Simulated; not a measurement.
# KCrO2: energy against volume, part 2 of 2

The task, for KCrO2: follow the energy without spin against volume.

DFT PBE, scalar-relativistic, plane waves, PAW. The steps go on from the part before.

## Step 7: V/V0 = 1, start: no spin polarisation

input.yaml reads:

```yaml
crystal:
  lattice:
    - [1.5221223436, 0.8787977448, 5.96407]
    - [-1.5221223436, 0.8787977448, 5.96407]
    - [0.0, -1.7575954897, 5.96407]
  atoms:
    - { symbol: K, position: [0.0, 0.0, 0.0] }
    - { symbol: Cr, position: [0.5, 0.5, 0.5] }
    - { symbol: O, position: [0.2241, 0.2241, 0.2241] }
    - { symbol: O, position: [0.7759, 0.7759, 0.7759] }
basis:
  ecutwfc: 420
kpoints:
  mp_grid: { grid: [12, 12, 12] }
hamiltonian:
  xc: pbe
scf:
  occupations: { method: gaussian, width: 0.02 }
output:
  forces: true
  stress: true
  eigenvalues: true
  write_density: true
  write_potential: true
  elf: true
  volumetric_format: npy
```

Started as:

```bash
> dft run input.yaml --threads 1 --pin off --max-ram 2560MiB --backend cpu --events-out ev --progress --plain --runs-dir out
```

Log:

```text
Warning: RAYON_NUM_THREADS=1 ignored (pool sized by the plan → 1); use --threads N
basis.fft_grid_basis auto: the FFT boxes are laid along the combinations [[1, -1, 0], [0, 1, 0], [0, -1, 1]] of the cell's own vectors, 3.044, 6.218 and 3.044 Å long. The dense box has 24×45×24 points. Along the cell's own vectors, as sized, it would have 45×45×45, 3.52 times as many. Of the 12 symmetry operations that the crystal satisfies within crystal.symmetry.tolerance (time reversal apart; of a slab, those that keep its plane) the dense box along the cell's own vectors carries 12, and the one as laid loses 8 of those. basis.fft_grid_basis: typed keeps the cell's own vectors: state it where this run's energies or levels are differenced outside the engine with another run's, or held beside a run that keeps those vectors. Those combinations have planes normal to reciprocal vector 3, as the cell's own vectors have. Each planar average written beside output.write_density, output.write_potential has a row for each plane of the box: 24. The volumetric files lie along those combinations, not along the cell's own vectors: a cube or XSF file states them, and fields.json those of NumPy files.
Engine: dft, aarch64-unknown-linux-gnu
Pseudopotentials: kind: paw
Pseudopotential: K, paw, valence charge 9, recommended cutoff 420 eV (normal), K.paw
Pseudopotential: Cr, paw, valence charge 14, recommended cutoff 420 eV (normal), Cr.paw
Pseudopotential: O, paw, valence charge 6, recommended cutoff 420 eV (normal), O.paw
Functional definition: PBE
  parameter kappa = 0.804
  parameter beta = 0.06672455060314922
  exchange = pbe_x(kappa = kappa, mu = beta*pi^2/3)
  correlation = pbe_c(beta = beta)
Crystal: 4 atoms, lattice volume = 47.867 Å³
Basis set: ecut = 420 eV, 949 PW (Γ), FFT grids on a1−a2, a2, −a2+a3, exchange–correlation on 48×90×48 points (8 copies of the dense FFT grid, shifted against one another)
Bands: 22, of which v1, the nominal top of the filled ones, is band 18 counted from 1 (17 counted from 0)
Symmetry: 12 space group operations
Space group: R-3m (ITA 166), of the structure as read, at distance tolerance 3.6e-5 Å
k-points: 189 of 1728
Non-local potential: K, projectors of the file, l = 0: 3, l = 1: 2, l = 2: 2
Non-local potential: Cr, projectors of the file, l = 0: 3, l = 1: 2, l = 2: 3, l = 3: 1
Non-local potential: O, projectors of the file, l = 0: 2, l = 1: 2, l = 2: 1
PAW form: soft (Blöchl's): semilocal exchange-correlation on the pseudo side does not see the compensation charge
PAW one-centre angular grid: K, 110 points (default); XC on 64 Gauss nodes
PAW one-centre angular grid: Cr, 590 points (default); XC on 64 Gauss nodes
PAW one-centre angular grid: O, 110 points (default); XC on 64 Gauss nodes
Initial density: superposition of atomic densities (neutral atoms: chi_scale 0, normalization atom), corrected by the library's trained network
Initial wavefunctions: pseudopotential atomic-orbital guess
Functional: x = pbe(κ = 0.804, μ = 0.2195149727645171), c = pbe(β = 0.06672455060314922)
SCF iter   1: F=—  HF=-6051.124583 eV  |F-HF|=—  |Δ(HF+E_count)|=         —  Δρ=5.65e-3  dr2=1.34e-2  ethr=1.77e-3  ⟨swp⟩=6.3  Hψ=18934  notcnv=0
preconditioner: auto → LDOS  [metal: Δε(μ)=0.000 eV  Ē_g=10.933 eV  σ=0.020 eV  W_gap=0.00  n_scr=16 (ndim 8)  ℏωp=26.8 eV  f_vac=0.011  D(μ)=13.87/eV (n_scr^D=318)  β→1.0]
SCF iter   2: F=—  HF=-6051.125769 eV  |F-HF|=—  |Δ(HF+E_count)|=   1.19e-3  Δρ=3.52e-3  dr2=5.25e-3  ethr=3.84e-5  ⟨swp⟩=2.0  Hψ=7934  notcnv=0  defer=3
preconditioner: auto → Kerker (q_TF=auto, 2.590 Å⁻¹)  [metal: Δε(μ)=0.000 eV  Ē_g=10.934 eV  σ=0.020 eV  W_gap=0.01  n_scr=16 (ndim 8)  ℏωp=26.8 eV  f_vac=0.008  D(μ)=15.69/eV (n_scr^D=374)  β→0.5]
SCF iter   3: F=—  HF=-6051.126036 eV  |F-HF|=—  |Δ(HF+E_count)|=   2.67e-4  Δρ=4.30e-3  dr2=7.92e-3  ethr=1.50e-5  ⟨swp⟩=2.0  Hψ=8118  notcnv=0  defer=3
SCF iter   4: F=—  HF=-6051.124883 eV  |F-HF|=—  |Δ(HF+E_count)|=   1.15e-3  Δρ=4.81e-4  dr2=1.51e-4  ethr=1.50e-5  ⟨swp⟩=2.9  Hψ=7708  notcnv=0  defer=3
SCF iter   5: F=—  HF=-6051.124881 eV  |F-HF|=—  |Δ(HF+E_count)|=   1.65e-6  Δρ=2.13e-4  dr2=3.55e-5  ethr=4.30e-7  ⟨swp⟩=2.5  Hψ=5609  notcnv=0  defer=3
SCF iter   6: F=—  HF=-6051.124883 eV  |F-HF|=—  |Δ(HF+E_count)|=   2.26e-6  Δρ=8.48e-5  dr2=9.46e-6  ethr=1.01e-7  ⟨swp⟩=2.5  Hψ=6908  notcnv=0  defer=3
SCF iter   7: F=—  HF=-6051.124881 eV  |F-HF|=—  |Δ(HF+E_count)|=   2.87e-6  Δρ=3.33e-5  dr2=7.38e-7  ethr=2.70e-8  ⟨swp⟩=2.0  Hψ=5316  notcnv=0  defer=3
SCF iter   8: F=—  HF=-6051.124881 eV  |F-HF|=—  |Δ(HF+E_count)|=   1.81e-9  Δρ=1.80e-5  dr2=1.49e-7  ethr=2.11e-9  ⟨swp⟩=2.0  Hψ=6946  notcnv=0  defer=3
SCF iter   9: F=-6051.124881 eV  HF=-6051.124881 eV  |F-HF|=1.08e-9  |Δ(HF+E_count)|=   6.70e-9  Δρ=4.38e-6  dr2=1.19e-8  ethr=2.86e-10  ⟨swp⟩=9.0  Hψ=26275  notcnv=0
SCF 1 converged in 9 iterations: F = -6051.124881 eV  dr2 = 1.19e-8
SCF converged after 9 iterations
Free energy (F): -6051.124881 eV
Harris-Foulkes:  -6051.124881 eV  (|F-HF|=1.08e-9)
Internal energy: -6051.121699 eV  (E = F + TS)
E sigma→0 (E₀):  -6051.123290 eV
Entropy (-TS):   -0.003181 eV (-0.795 meV/atom)
Fermi energy:    11.903141 eV
--- Per-component energies (eV) ---
  E_band       = -283.457148
  E_kinetic    = 946.083048
  E_local      = -3018.948464  (includes V_loc(G=0)·N_el)
  E_nonlocal   = 187.254731
  E_hartree    = 1234.949126
  E_xc         = -422.513222
  E_vxc        = -531.590715  (∫ρ·V_xc dr)
  E_paw        = -2291.120261  (= ΣΔE_a)
  E_vpaw       = -336.153055  (= ΣTr[D̂ρ^β])
  E_aug_tail   = 0.005001  (compensation charges beyond the density's cutoff)
  E_ewald      = -2686.831658
  E_smearing   = -0.003181  (= −TS)
  E_closure    = -0.000000  (closes the sum)
  Σ components = -6051.124881   (vs F -6051.124881, Δ=0.00e0)
--- Forces (eV/Å), atoms counted from 1 ---
  atom   1  K      0.00000000     0.00000000     0.00000000
  atom   2  Cr    -0.00000000    -0.00000000    -0.00000000
  atom   3  O      0.00000000    -0.00000000     0.05927260
  atom   4  O      0.00000000     0.00000000    -0.05927260
  max |Σ_I F_I| component: 6.57e-32 eV/Å
--- Stress (GPa, compression-positive) ---
       -5.664836       0.000000       0.000000
        0.000000      -5.664836      -0.000000
        0.000000      -0.000000       0.486922
  P = ⅓ Tr σ = -3.6142 GPa (-36.142 kbar)
--- Band table (eV; the first three rows and the last of 189) ---
  k-point 0: bands = ["-60.6345", "-32.0048", "-32.0048", "-31.8134", "-19.8550", "-8.1277", "-7.1966", "-2.7121", "-2.3109", "-2.3109", "5.2386", "6.2299", "6.2299", "8.6236", "8.7746", "8.7746", "11.2366", "11.2366", "12.1489", "14.0922", "14.1370", "14.1370"]
  k-point 1: bands = ["-60.6335", "-32.0147", "-32.0070", "-31.8116", "-19.8276", "-8.0739", "-7.1818", "-2.7228", "-2.4590", "-2.3423", "5.3486", "6.1762", "6.2735", "8.3999", "8.6349", "8.6396", "11.2961", "11.3561", "12.1783", "13.9982", "14.1193", "14.4010"]
  k-point 2: bands = ["-60.6308", "-32.0416", "-32.0129", "-31.8065", "-19.7516", "-7.9224", "-7.1477", "-2.8508", "-2.7360", "-2.4269", "5.6111", "6.0467", "6.3913", "7.5987", "8.3333", "8.6389", "11.3593", "11.6034", "12.2272", "13.6967", "14.0875", "15.1247"]
  k-point 188: bands = ["-60.6345", "-32.0048", "-32.0048", "-31.8135", "-19.8537", "-8.3488", "-6.8595", "-2.8991", "-2.3114", "-2.3114", "5.7527", "6.2604", "6.2604", "7.8649", "8.7030", "8.7030", "11.2464", "11.2464", "12.1978", "14.2418", "14.2418", "14.5190"]
```

Run time: 16 s. Hardware: 1 thread of Arm Neoverse V1, shared host; peak memory 0.43 GiB.

Axes a, b and c in the maps are those of this run's conventional cell (a, b, c = 3.044, 3.044, 17.892 Å).

Density in a lattice plane of the grid's cell (edges 3.04 and 17.89 Å, at 0.000 of the third edge), which holds K and Cr and O.

Ten even steps from '0' (0.03 e/Å³) to '9' (22.67 e/Å³):
```
000000
000000
000000
100000
100000
000000
000000
000000
000000
920002
000000
000000
000000
000000
100000
100000
000000
000000
000000
110001
```
Columns run along the first of these edges and rows up along the second, over one cell in 6 and 20 even steps from the bottom left corner. Atoms in the plane (fractional): K at (0.00, 0.00), Cr at (1.00, 0.50), O at (1.00, 0.22), O at (0.00, 0.78).

ELF in the same plane.

Ten even steps from '0' (0.01) to '9' (0.94):
```
750104
004740
100000
782128
883038
102520
005750
001110
214641
970107
214641
001110
005750
102520
883038
782128
100000
004740
740105
586068
```
Columns run along the first of these edges and rows up along the second, over one cell in 6 and 20 even steps from the bottom left corner. Atoms in the plane (fractional): K at (0.00, 0.00), Cr at (1.00, 0.50), O at (1.00, 0.22), O at (0.00, 0.78).

Both are smooth fields of the valence electrons: close to the nuclei they are not physical.

The highest ELF values outside the cores: 0.86 in the shell around O, 0.6 Å from O; 0.86 beside O, off the lines to its neighbours, 0.7 Å from O.

Result: -1512.7808 eV/atom at zero smearing, pressure -3.61 GPa, largest force 0.059 eV/Å and no gap on the mesh.

## Step 8: V/V0 = 1.04, start: no spin polarisation

Edit input.yaml of step 7 so:

```diff
@@ -2,5 +2,5 @@
   lattice:
-    - [1.5221223436, 0.8787977448, 5.96407]
-    - [-1.5221223436, 0.8787977448, 5.96407]
-    - [0.0, -1.7575954897, 5.96407]
+    - [1.5421525662, 0.8903621992, 6.0425536055]
+    - [-1.5421525662, 0.8903621992, 6.0425536055]
+    - [0.0, -1.7807243985, 6.0425536055]
   atoms:
@@ -22,5 +22 @@
   eigenvalues: true
-  write_density: true
-  write_potential: true
-  elf: true
-  volumetric_format: npy
```

Started as:

```bash
> dft run input.yaml --threads 1 --pin off --max-ram 2560MiB --backend cpu --events-out ev --progress --plain --runs-dir out
```

Log, cut to the lines that bear on the results:

```text
[...]
SCF converged after 8 iterations
Free energy (F): -6051.053070 eV
[...]
E sigma→0 (E₀):  -6051.051431 eV
Entropy (-TS):   -0.003279 eV (-0.820 meV/atom)
Fermi energy:    11.272700 eV
[...]
--- Forces (eV/Å), atoms counted from 1 ---
  atom   1  K     -0.00000000     0.00000000    -0.00000000
  atom   2  Cr     0.00000000    -0.00000000    -0.00000000
  atom   3  O      0.00000000     0.00000000    -0.19913356
  atom   4  O      0.00000000    -0.00000000     0.19913356
[...]
--- Stress (GPa, compression-positive) ---
      -10.148372       0.000000      -0.000000
        0.000000     -10.148372      -0.000000
       -0.000000      -0.000000      -4.398592
  P = ⅓ Tr σ = -8.2318 GPa (-82.318 kbar)
--- Band table (eV; the first three rows and the last of 189) ---
  k-point 0: bands = ["-61.2414", "-32.6099", "-32.6099", "-32.4156", "-20.4110", "-8.4717", "-7.5967", "-3.3171", "-2.9770", "-2.9770", "4.8646", "5.8583", "5.8583", "8.1095", "8.2712", "8.2712", "10.6528", "10.6528", "11.5026", "13.3258", "13.4055", "13.4055"]
[...]
```

Run time: 11 s. Hardware: 1 thread of Arm Neoverse V1, shared host; peak memory 0.44 GiB.

Read-out: -1512.7629 eV/atom at zero smearing, pressure -8.23 GPa, largest force 0.199 eV/Å and no gap on the mesh.

## Step 9: V/V0 = 1.1, start: no spin polarisation

Edit input.yaml of step 8 so:

```diff
@@ -2,5 +2,5 @@
   lattice:
-    - [1.5421525662, 0.8903621992, 6.0425536055]
-    - [-1.5421525662, 0.8903621992, 6.0425536055]
-    - [0.0, -1.7807243985, 6.0425536055]
+    - [1.5712566286, 0.9071654375, 6.1565908682]
+    - [-1.5712566286, 0.9071654375, 6.1565908682]
+    - [0.0, -1.814330875, 6.1565908682]
   atoms:
```

Started as:

```bash
> dft run input.yaml --threads 1 --pin off --max-ram 2560MiB --backend cpu --events-out ev --progress --plain --runs-dir out
```

Log, cut to the lines that bear on the results:

```text
[...]
SCF converged after 7 iterations
Free energy (F): -6050.856012 eV
[...]
E sigma→0 (E₀):  -6050.854304 eV
Entropy (-TS):   -0.003416 eV (-0.854 meV/atom)
Fermi energy:    10.407719 eV
[...]
--- Forces (eV/Å), atoms counted from 1 ---
  atom   1  K     -0.00000000     0.00000000     0.00000000
  atom   2  Cr    -0.00000000     0.00000000    -0.00000000
  atom   3  O     -0.00000000     0.00000000    -0.51806755
  atom   4  O      0.00000000    -0.00000000     0.51806755
[...]
--- Stress (GPa, compression-positive) ---
      -15.179870       0.000000      -0.000000
        0.000000     -15.179870      -0.000000
       -0.000000       0.000000     -10.005226
  P = ⅓ Tr σ = -13.4550 GPa (-134.550 kbar)
--- Band table (eV; the first three rows and the last of 189) ---
  k-point 0: bands = ["-62.0756", "-33.4411", "-33.4411", "-33.2449", "-21.1823", "-8.9412", "-8.1447", "-4.1491", "-3.8878", "-3.8878", "4.3573", "5.3488", "5.3488", "7.4124", "7.5853", "7.5853", "9.8492", "9.8492", "10.6169", "12.2696", "12.4029", "12.4029"]
[...]
```

Run time: 11 s. Hardware: 1 thread of Arm Neoverse V1, shared host; peak memory 0.45 GiB.

Read-out: -1512.7136 eV/atom at zero smearing, pressure -13.45 GPa, largest force 0.518 eV/Å and no gap on the mesh.

## Step 10: V/V0 = 1.18, start: no spin polarisation

Edit input.yaml of step 9 so:

```diff
@@ -2,5 +2,5 @@
   lattice:
-    - [1.5712566286, 0.9071654375, 6.1565908682]
-    - [-1.5712566286, 0.9071654375, 6.1565908682]
-    - [0.0, -1.814330875, 6.1565908682]
+    - [1.6084598708, 0.9286447394, 6.3023628171]
+    - [-1.6084598708, 0.9286447394, 6.3023628171]
+    - [0.0, -1.8572894788, 6.3023628171]
   atoms:
```

Started as:

```bash
> dft run input.yaml --threads 1 --pin off --max-ram 2560MiB --backend cpu --events-out ev --progress --plain --runs-dir out
```

Log, cut to the lines that bear on the results:

```text
Warning: RAYON_NUM_THREADS=1 ignored (pool sized by the plan → 1); use --threads N
[...]
[... 5 set-up lines as earlier in the session ...]
[...]
Crystal: 4 atoms, lattice volume = 56.483 Å³
Basis set: ecut = 420 eV, 1119 PW (Γ), FFT grids on a1−a3, a2−a3, a3, exchange–correlation on 48×48×90 points (8 copies of the dense FFT grid, shifted against one another)
Bands: 22, of which v1, the nominal top of the filled ones, is band 18 counted from 1 (17 counted from 0)
[... 1 set-up line as earlier in the session ...]
Space group: R-3m (ITA 166), of the structure as read, at distance tolerance 3.8e-5 Å
k-points: 189 of 1728
[...]
SCF iter   1: F=—  HF=-6050.471299 eV  |F-HF|=—  |Δ(HF+E_count)|=         —  Δρ=5.47e-3  dr2=4.15e-3  ethr=1.77e-3  ⟨swp⟩=6.3  Hψ=18636  notcnv=0
[...]
SCF iter   7: F=-6050.474555 eV  HF=-6050.474555 eV  |F-HF|=1.54e-8  |Δ(HF+E_count)|=   1.03e-8  Δρ=1.02e-5  dr2=4.70e-8  ethr=2.86e-10  ⟨swp⟩=2.7  Hψ=14264  notcnv=0
[...]
SCF converged after 7 iterations
Free energy (F): -6050.474555 eV
[...]
E sigma→0 (E₀):  -6050.472761 eV
Entropy (-TS):   -0.003589 eV (-0.897 meV/atom)
Fermi energy:    9.382836 eV
[...]
--- Forces (eV/Å), atoms counted from 1 ---
  atom   1  K      0.00000000     0.00000000     0.00000000
  atom   2  Cr     0.00000000     0.00000000     0.00000000
  atom   3  O      0.00000000    -0.00000000    -0.84170075
  atom   4  O      0.00000000     0.00000000     0.84170075
[...]
--- Stress (GPa, compression-positive) ---
      -19.597344       0.000000       0.000000
        0.000000     -19.597344      -0.000000
       -0.000000      -0.000000     -15.115390
  P = ⅓ Tr σ = -18.1034 GPa (-181.034 kbar)
--- Band table (eV; the first three rows and the last of 189) ---
[... band rows left out ...]
[...]
```

It took 11 s on 1 thread of Arm Neoverse V1, shared host; peak memory 0.46 GiB.

Result: -1512.6182 eV/atom at zero smearing, pressure -18.10 GPa, largest force 0.842 eV/Å and no gap on the mesh.

## Step 11: The sweep of the volume side by side

The cell is scaled evenly at fixed fractional positions; V0 is the volume of the base cell. Start: no spin polarisation.

```csv
V/V0,energy above the lowest (meV/atom),pressure (GPa)
0.80,241,44.5
0.86,89.9,24.0
0.92,16.9,9.4
0.96,0.00,2.2
1.00,2.48,-3.6
1.04,20.4,-8.2
1.10,69.7,-13.5
1.18,165,-18.1
```

## Step 12: Results

This closing draws on all 2 parts.

```
                                  quantity        value
lowest point, start “no spin polarisation”  V/V0 = 0.96
```

For the start “no spin polarisation” the lowest point lies at V/V0 = 0.96. The pressure passes through zero near V/V0 = 0.975, about 11.67 Å³/atom. The base cell is magnetic, so this curve without spin is not the ground state's. 
